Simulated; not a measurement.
Input, command and steps of a relaxation.

```yaml
crystal:
  lattice:
    - [-1.6825090354, 2.4143347453, 1.682309609]
    - [1.6825090354, -2.4143347453, 1.682309609]
    - [1.6825090354, 2.4143347453, -1.682309609]
  atoms:
    - { symbol: Hg, position: [0.0849932187, 0.0849932187, 0.0] }
    - { symbol: O, position: [0.5850067813, 0.0850067813, 0.5] }
basis:
  ecutwfc: 420
kpoints:
  mp_grid: { grid: [18, 18, 18] }
hamiltonian:
  xc: pbe
  dispersion: d3bj
scf:
  occupations: { method: gaussian, width: 0.1 }
output:
  forces: true
  stress: true
  eigenvalues: true
relax:
  adjacent_minimum: "off"
  f_tol: 0.01
  max_steps: 30
  cell: { stress_tol: 0.1, fix: [volume] }
```

```bash
dft run input.yaml --threads 1 --pin off --max-ram 2560MiB --backend cpu --events-out ev --progress --plain --runs-dir out
```

Computed with DFT PBE+D3(BJ), scalar-relativistic, plane waves, PAW.

The volume is held at 0.94 times that of the relaxed cell.

Of 4 frames 3 are shown, positions in Å and forces in eV/Å; the SCF threshold varies from step to step. Steps run on the plane waves of an earlier cell, with a Pulay correction in the pressure. The basis is chosen afresh for the last frame, the zero of the energies, and at times for earlier ones too; energy and pressure step there, also at an unchanged geometry.

```xyz
2
Lattice="-1.6825 2.4143 1.6823 1.6825 -2.4143 1.6823 1.6825 2.4143 -1.6823" Properties=species:S:1:pos:R:3:forces:R:3 pbc="T T T" step=1 free_energy_over_end_meV_per_atom=0.10 pressure_GPa=8.67
Hg    0.0000    0.0000    0.2860    0.0000    0.0000    0.0000
O     0.0000    2.4143    0.2860    0.0000    0.0000    0.0000
2
Lattice="-1.6830 2.4128 1.6829 1.6830 -2.4128 1.6829 1.6830 2.4128 -1.6829" Properties=species:S:1:pos:R:3:forces:R:3 pbc="T T T" step=2 free_energy_over_end_meV_per_atom=0.08 pressure_GPa=8.67
Hg    0.0000    0.0000    0.2861    0.0000    0.0000    0.0000
O     0.0000    2.4128    0.2861    0.0000    0.0000    0.0000
2
Lattice="-1.6878 2.3986 1.6881 1.6878 -2.3986 1.6881 1.6878 2.3986 -1.6881" Properties=species:S:1:pos:R:3:forces:R:3 pbc="T T T" step=4 free_energy_over_end_meV_per_atom=0.00 pressure_GPa=8.65
Hg    0.0000    0.0000    0.2870    0.0000    0.0000    0.0000
O     0.0000    2.3986    0.2870    0.0000    0.0000    0.0000
```

The run took 66 s on 1 thread of Arm Neoverse V2, with other jobs on the host, peak memory 0.63 GiB.

Spin–orbit coupling is left out, which can shift energies with elements as heavy as these.